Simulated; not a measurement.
# Calculated electric field gradients for ZrMo2O8

The cell is an entry of the Crystallography Open Database (COD) whose atoms were relaxed with PBE, the cell held.

Space group C2/c (No. 15); a = 11.4330, b = 7.9350, c = 7.4600 Å, β = 122.32°.

```csv
site,Wyckoff,site symmetry,x,y,z
Zr,4e,2,0.5000,0.4797,0.7500
Mo,8f,1,0.7161,0.7795,0.7574
O7,8f,1,0.6297,0.9635,0.6634
O11,8f,1,0.6533,0.6646,0.9388
O15,8f,1,0.3532,0.2958,0.7109
O19,8f,1,0.5930,0.6134,0.5798
```

One atom of each set is listed; the run and its k-mesh use a cell of 22 atoms with edges of 6.96, 6.96, 7.46 Å.

The numbers come from a DFT calculation (PBE, plane waves and PAW, scalar-relativistic, 420 eV cutoff, Γ-centred 4×4×4 k-points, Fermi–Dirac smearing 0.02 eV).

C_Q = eQV_zz/h, which is 24.18 MHz for Q = 1 b and V_zz = 10²¹ V/m²; η = (V_xx − V_yy)/V_zz.

91Zr: I = 5/2, Q = -176.0 mb; 95Mo: I = 5/2, Q = -22.00 mb; ¹⁷O: I = 5/2, Q = -25.58 mb. Quadrupole moments are those of Pyykkö's year-2017 table.

Problem. What field gradients does the calculation give at each kind of site?

Solution. 

| site | atoms | first shell | V_zz (10²¹ V/m²) | η | C_Q (MHz) |
| --- | --- | --- | --- | --- | --- |
| Zr | 2 | 8 O at 2.12–2.30 Å | 3.90 | 0.33 | -16.6 |
| Mo | 4 | 5 O at 1.69–2.05 Å | -13.57 | 0.64 | 7.22 |
| O7 | 4 | 1 Mo at 1.69 Å | 1.73 | 0.49 | -1.07 |
| O11 | 4 | 2 Mo at 1.99–2.05 Å, 1 Zr at 2.14 Å | -3.53 | 0.90 | 2.19 |
| O15 | 4 | 1 Mo at 1.78 Å, 1 Zr at 2.12 Å, angle 137° | -4.11 | 0.15 | 2.54 |
| O19 | 4 | 1 Mo at 1.87 Å, 2 Zr at 2.22–2.30 Å | 4.38 | 0.97 | -2.71 |

Without spin–orbit coupling (the program notes it for Mo and Zr) the gradients can shift by some per cent, and by up to a factor of two, as the program warns. Where η is near 1 the sign of V_zz means little.

The relaxation (8 steps) took 9.6 min of wall time (9.6 min of CPU time) and 0.98 GiB at its peak, on 1 thread of Arm Neoverse N1 (aarch64; 8 cores open to the job, memory cap 3.0 GiB, no GPU), a shared host with a load of 1.1 a core.
